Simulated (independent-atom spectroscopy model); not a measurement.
Simulated survey. Each area is atoms × Dirac-Hartree-Slater cross section × dipole angular factor (unpolarised light) × TPP-2M mean free path, with flat transmission and tabulated elemental binding energies, so there are no chemical shifts. The TPP-2M gap parameter is set to 0, which shortens the paths if the solid is an insulator. Listed are full shells bound by more than 14 eV, with kinetic energy above 150 eV and area above 1 % of the strongest (a doublet is listed only if both partners pass the cuts on binding and kinetic energy, and then whole if its stronger partner passes 1 %); Auger lines and the 2s levels of N, O and F are left out, and shallow levels are bands in real solids. Conditions: photon energy 1253.6 eV, 45° between source and analyser; density 11.212 g/cm³.

Q: Which composition gives this spectrum?

```csv
binding energy (eV),relative intensity
44.5,9.6
50.7,99.0
53.4,77.6
58.0,4.0
72.6,11.7
84.0,4.0
117.8,11.8
278.5,100.0
293.1,68.4
470.7,41.6
549.1,14.0
658.2,10.7
```

In this model the signal per atom, relative to the largest, is 1.00 for the peak at 278.5, 0.0784 for the peak at 117.8.

A. Al₂Os
B. Al₃Os₂
C. AlOs
D. Al₁₃Os₄

A: B. Assignments: 44.5 Os 5p3/2, 50.7 Os 4f7/2, 53.4 Os 4f5/2, 58.0 Os 5p1/2, 72.6 Al 2p, 84.0 Os 5s, 117.8 Al 2s, 278.5 Os 4d5/2, 293.1 Os 4d3/2, 470.7 Os 4p3/2, 549.1 Os 4p1/2, 658.2 Os 4s. Intensity over signal per atom gives Os 100.0/1.00 ≈ 100, Al 11.8/0.0784 ≈ 150, in the ratio 2 : 3.
